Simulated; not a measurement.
# CoGe (P2_13)

Method: DFT PBE, scalar-relativistic, plane waves, PAW.

Settings: cutoff 420 eV, Γ-centred mesh 8×8×8 on the computed 8-atom cell, Gaussian smearing of 0.10 eV; no spin polarisation.

The structure is relaxed at this level of theory with its symmetry kept. Whether it is the stable form of this composition wasn't checked.

Space group P2_13 (No. 198). a = 4.635 Å, b = 4.635 Å, c = 4.635 Å, α = 90.00°, β = 90.00°, γ = 90.00°
| atom | site | symmetry | x | y | z |
| --- | --- | --- | --- | --- | --- |
| Co | 4a | .3. | 0.1358 | 0.1358 | 0.1358 |
| Ge | 4a | .3. | 0.8394 | 0.8394 | 0.8394 |

```json
{
 "Space group": "P2_13 (No. 198)",
 "Volume per atom": "84.0 bohr³",
 "Formation energy from the elements' standard states (uncorrected)": "-0.194 eV/atom",
 "Kohn–Sham band gap": "none (metal)",
 "Density of states at the Fermi level": "0.58 states/eV per cell",
 "Löwdin character within 0.5 eV of the Fermi level": "Co 3d 87 %, Ge 4p 9 %",
 "Bulk modulus": "151 GPa",
 "Its pressure derivative": "6.4",
 "Bader charges (e)": "Co (4 in the cell) -0.11, Ge (4 in the cell) 0.11"
}
```

A ferromagnetic start lost its moments in a first run, so spin was left out; other magnetic orders weren't tried.

Run times: 11 of the runs behind this (inputs of 2 to 8 atoms) needed 1.4 s to 2.1 min of wall time each (median 93 s), on 1 to 2 threads of Arm Neoverse V2 (where recorded). Some hosts were shared, so the times are rough. The program was a development build.
